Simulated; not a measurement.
**Calculated gradients around a point defect for ZnS with oxygen replacing S**

Defect: oxygen replacing S, neutral cell, 32 atoms; a supercell of ZnS (wurtzite type, P6_3mc) built from a computed structure from the Materials Project (it need not be an observed phase), with the ions relaxed around the defect (PBE).

```cif
data_Zn16S15O
_symmetry_space_group_name_H-M 'P3m1'
_symmetry_Int_Tables_number 156
_cell_length_a 7.6116
_cell_length_b 7.6116
_cell_length_c 12.4760
_cell_angle_alpha 90.000
_cell_angle_beta 90.000
_cell_angle_gamma 120.000
loop_
_atom_site_label
_atom_site_type_symbol
_atom_site_symmetry_multiplicity
_atom_site_Wyckoff_symbol
_atom_site_fract_x
_atom_site_fract_y
_atom_site_fract_z
Zn1 Zn 1 a 0.0000 0.0000 0.0230
Zn2 Zn 1 a 0.0000 0.0000 0.5025
Zn3 Zn 3 d 0.9983 0.4992 0.0007
Zn4 Zn 3 d 0.0025 0.5013 0.4968
Zn9 Zn 3 d 0.1513 0.8487 0.2424
Zn10 Zn 3 d 0.1660 0.8340 0.7540
Zn15 Zn 1 c 0.6667 0.3333 0.2487
Zn16 Zn 1 c 0.6667 0.3333 0.7467
O O 1 a 0.0000 0.0000 0.1884
S18 S 1 a 0.0000 0.0000 0.6892
S19 S 3 d 0.0009 0.5004 0.1877
S20 S 3 d 0.0032 0.5016 0.6865
S25 S 3 d 0.1641 0.8359 0.4319
S26 S 3 d 0.1635 0.8365 0.9433
S31 S 1 c 0.6667 0.3333 0.4371
S32 S 1 c 0.6667 0.3333 0.9346
```

One atom of each set is listed.

The numbers come from a DFT calculation (PBE, plane waves and PAW, scalar-relativistic, 420 eV cutoff, Γ-centred 3×3×2 k-points, Fermi–Dirac smearing 0.01 eV).

C_Q = eQV_zz/h, which is 24.18 MHz for Q = 1 b and V_zz = 10²¹ V/m²; η = (V_xx − V_yy)/V_zz.

Moments used: Q(17O) = -25.58 mb; Q(67Zn) = 122.0 mb; Q(33S) = -69.40 mb.

The last gradient column comes from a run on the pure host: its own cell of 4 atoms at the same lattice, PBE, 10×10×6 k-points, ions relaxed with PBE. Small differences can come from the two k-meshes.

(1) List the sites by distance from the defect with their parameters.

Answers

(1) The run is not spin-polarised.

| site | atoms alike | distance (Å) | to the next image (Å) | V_zz (10²¹ V/m²) | η | C_Q (MHz) | V_zz (η) in the pure host |
| --- | --- | --- | --- | --- | --- | --- | --- |
| O | 1 | 0.00 | 7.61 | -0.49 | 0.00 | 0.306 | S 0.24 (0.00) |
| Zn1 | 1 | 2.06 | 7.89 | -1.50 | 0.00 | -4.44 | 0.070 (0.00) |
| Zn9 | 3 | 2.11 | 6.01 | 0.92 | 0.81 | 2.72 | 0.070 (0.00) |
| S25 | 3 | 3.73 | 6.58 | 1.80 | 0.25 | -3.02 | 0.24 (0.00) |
| S26 | 3 | 3.74 | 6.60 | 2.08 | 0.56 | -3.50 | 0.24 (0.00) |
| S19 | 3 | 3.81 | 3.81 | 3.05 | 0.54 | -5.12 | 0.24 (0.00) |
| Zn2 | 1 | 3.92 | 8.56 | -0.45 | 0.00 | -1.33 | 0.070 (0.00) |
| Zn15 | 1 | 4.46 | 4.46 | 0.40 | 0.00 | 1.18 | 0.070 (0.00) |
| Zn3 | 3 | 4.47 | 4.47 | 0.40 | 0.40 | 1.18 | 0.070 (0.00) |
| S31 | 1 | 5.38 | 5.38 | -0.013 | 0.00 | 0.022 | 0.24 (0.00) |
| Zn4 | 3 | 5.41 | 5.41 | 0.45 | 0.08 | 1.33 | 0.070 (0.00) |
| S32 | 1 | 5.42 | 5.42 | 0.47 | 0.00 | -0.782 | 0.24 (0.00) |
| Zn16 | 1 | 7.05 | 7.05 | 0.33 | 0.00 | 0.976 | 0.070 (0.00) |
| S20 | 3 | 7.29 | 7.29 | 0.93 | 0.15 | -1.56 | 0.24 (0.00) |

The nearest sites are listed, then the nearest (where missing) and the farthest of each element: 14 of 16 sites, with |V_zz| up to 0.74 on the others.

Against the pure host, among the host's own atoms, the gradient tensor moves most on S19 at 3.81 Å, by 3.17 along its most changed direction (V_zz from 0.24 to 3.05, now along another axis); on S20, the farthest listed (7.29 Å), it moves by 0.71. On Zn9, S19 and Zn3 the largest value lies along another axis than in the host, so the two V_zz can't be compared directly. On Zn1 and Zn2 the defect's part outweighs the host's, and V_zz turns sign along the same axis.

The impurity has 4 Zn at 2.06–2.11 Å.

The defect repeats with the cell of 32 atoms, so it feels its images. S19, Zn15, Zn3, S31, Zn4, S32 and Zn16 and others lie about as near to a second image as to the first, so V_zz and η there (zeros too) aren't those beside a lone defect. The relaxation keeps the site symmetry 3m of the start, so the impurity can move only along its axis; a start off the site could end lower.

Of two timed runs behind this (inputs of 4 to 32 atoms), the shorter needed 16 s of wall time and the longer 6.5 min, on one thread of Arm Neoverse V1. Launch command: `dft run input.yaml --threads 1 --pin off --max-ram 3072MiB --backend cpu --events-out ev --progress --plain --runs-dir out`. The machines were shared with other jobs. The program was a development build.
